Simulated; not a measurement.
The system is ZrO2.

```
Zr O
1.0
     5.26000    0.00000    0.00000
     0.00000    5.06800    0.00000
     0.00000    0.00000    5.07700
Zr O
4 8
Direct
  0.53000 0.73300 0.25000
  0.47000 0.26700 0.75000
  0.03000 0.26700 0.25000
  0.97000 0.73300 0.75000
  0.72900 0.46300 0.50000
  0.27100 0.53700 0.00000
  0.22900 0.53700 0.50000
  0.77100 0.46300 0.00000
  0.86100 0.93200 0.39400
  0.13900 0.06800 0.89400
  0.36100 0.06800 0.39400
  0.63900 0.93200 0.89400
```

Measurements of this composition are mostly on another form, of space group No. 14.

Base run:

```yaml
Program: an electronic-structure code
Functional: PBE
Potentials_or_basis: built-in PAW
Cutoff: 420 eV
Density_cutoff: 1680 eV
k_mesh: 4 × 4 × 4
Occupations: fermi-dirac, width 0.05 eV
Spin: no spin polarisation
```

Its results: band gap on the k mesh 3.88 eV, indirect (least direct gap 4.01 eV); pressure 6.2 GPa; largest force 0.236 eV/Å.

Problem. The run is repeated on the same cell with these changes: hubbard terms from none to Zr d U = 2 eV; hubbard projectors from none to ortho-atomic (the default). What comes out?

Solution. Band gap on the k mesh 4.24 eV, indirect (least direct gap 4.36 eV); pressure 8.6 GPa; largest force 0.216 eV/Å.

The U term pushes filled and empty states of the shell apart.

Not every run made on this cell is shown here.

Wall-clock times with 12 atoms in the input: PBE+U single point, 7.4 s; PBE band structure, 60 s. They ran on 4 threads of Arm Neoverse V1. Launch command: `dft run input.yaml --threads 4 --pin off --max-ram 11264MiB --backend cpu --events-out ev --progress --plain --runs-dir out`. This isn't a like-for-like benchmark. The hosts were shared with other jobs. The program was a development build.
